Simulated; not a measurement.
Computed with DFT PBE, scalar-relativistic, plane waves, PAW. Settings: cutoff 420 eV, Γ-centred meshes spaced at most about 0.3 Å⁻¹, and about 0.25 Å⁻¹ or finer for metals (2π included), Gaussian smearing. No spin polarisation.

These are static total energies at zero pressure.

**Question.** Order these relaxed structures of Hf3Te2 by energy, lowest first, with the energy over the lowest of them.
A.

```xyz
5
Lattice="-1.8543 1.8543 9.4931 1.8543 -1.8543 9.4931 1.8543 1.8543 -9.4931" Properties=species:S:1:pos:R:3 pbc="T T T"
Hf    0.0000    0.0000   17.2799
Hf    0.0000    0.0000    1.7063
Hf    0.0000    0.0000    9.4931
Te    0.0000    0.0000    6.4431
Te    0.0000    0.0000   12.5431
```

B.

```xyz
10
Lattice="3.6466 2.1054 5.4421 -3.6466 2.1054 5.4421 0.0000 -4.2108 5.4421" Properties=species:S:1:pos:R:3 pbc="T T T"
Hf    1.7394    0.0000   12.2448
Hf   -0.8697    1.5064   12.2448
Hf   -0.8697   -1.5064   12.2448
Hf   -1.7394    0.0000    4.0816
Hf    0.8697   -1.5064    4.0816
Hf    0.8697    1.5064    4.0816
Te    0.0000    0.0000   14.6190
Te    0.0000    0.0000    9.8705
Te    0.0000    0.0000    1.7074
Te    0.0000    0.0000    6.4558
```

**Answer.** A (0 meV/atom), B (497 meV/atom). Forms: A I4/mmm; B R-3c. Counting Te atoms around Hf (those within 1.25 times the shortest such distance or 1.15 times the sum of covalent radii; a slash parts the counts of unlike sites): A has Hf 2/4; B has Hf 4. Origin: A, reached from a Materials Project cell; B, invented.

No dispersion correction is applied, so the spacing and binding between layers, chains or molecules are poorly described (I4/mmm), and this can change margins and order among such cells. Spin–orbit coupling, which can matter for Hf and Te, is left out. Cells relaxed within their symmetry can be saddle points. Some structure types and database cells were kept out of the candidates from the start, so a known form may be missing.
